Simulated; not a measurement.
Write the native input for the program that does the following.

```
Task                                : band structure
Functional                          : LDA
Potentials or basis                 : built-in PAW
Cutoff                              : 420 eV (not typed: the program's choice for these potentials)
k mesh                              : 6 × 6 × 6
Occupations                         : fermi-dirac, width 0.05 eV
Spin                                : spin-orbit coupling, no magnetisation
Path                                : [["G", "L", "B1"], ["B", "Z", "G", "X"], ["Q", "F", "P1", "Z"], ["L", "P"]]
Points for each segment of the path : 14
```

The system is GaSe.

```
CELL_PARAMETERS angstrom
1.88709 1.08951 8.70470
-1.88709 1.08951 8.70470
0.00000 -2.17902 8.70470
ATOMIC_POSITIONS crystal
Se 0.57597 0.57597 0.57597
Se 0.75767 0.75767 0.75767
Ga 0.95354 0.95354 0.95354
Ga 0.04681 0.04681 0.04681
```

Measurements of this composition are mostly on another form, of space group No. 187.

The input as run:

input.yaml

```yaml
crystal:
  lattice:
    - [1.8870902652, 1.0895120726, 8.7046986292]
    - [-1.8870902652, 1.0895120726, 8.7046986292]
    - [0.0, -2.1790241452, 8.7046986292]
  atoms:
    - { symbol: Se, position: [0.57597467, 0.57597467, 0.57597467] }
    - { symbol: Se, position: [0.75767237, 0.75767237, 0.75767237] }
    - { symbol: Ga, position: [0.95353952, 0.95353952, 0.95353952] }
    - { symbol: Ga, position: [0.04681344, 0.04681344, 0.04681344] }
hamiltonian:
  xc: lda
  pseudopotentials: { kind: paw_fr }
magnetization:
  noncollinear: true
  spin_orbit: true
kpoints:
  mp_grid: { grid: [6, 6, 6] }
  band_path:
    path:
      - [[0.0, 0.0, 0.0], [0.5, 0.0, 0.0], [0.5, 0.1771106304, -0.1771106304]]
      - [[0.8228893696, 0.5, 0.1771106304], [0.5, 0.5, 0.5], [0.0, 0.0, 0.0], [0.3385553152, 0.0, -0.3385553152]]
      - [[0.6614446848, 0.3385553152, 0.0], [0.5, 0.5, 0.0], [0.6614446848, 0.6614446848, 0.1771106304], [0.5, 0.5, 0.5]]
      - [[0.5, 0.0, 0.0], [0.8228893696, 0.3385553152, 0.3385553152]]
    npoints: 14
scf:
  occupations: { method: fermi_dirac, width: 0.05 }
  n_extra_bands: 10
output:
  forces: true
  stress: true
  eigenvalues: true
  fatbands: true
  write_density: true
  write_potential: true
  elf: true
  volumetric_format: npy
```

Potentials or basis: built-in PAW.

Command:

```console
$ dft run input.yaml --threads 2 --pin off --max-ram 5632MiB --backend cpu --events-out ev --progress --plain --runs-dir out
```

It gave:

```
Pressure                : -2.2 GPa
Largest force           : 0.143 eV/Å
Band gap on the k mesh  : 1.08 eV, direct
Band gap along the path : 1.08 eV, direct
```

Caveat: the PAW data sets come from PBE, with cores solved anew for the run's functional, which leaves a small shift of forces and pressure.

Run time: 2.2 min on 2 threads of Intel(R) Xeon(R) Processor @ 2.70GHz, with other jobs on the host, peak memory 1.3 GiB.
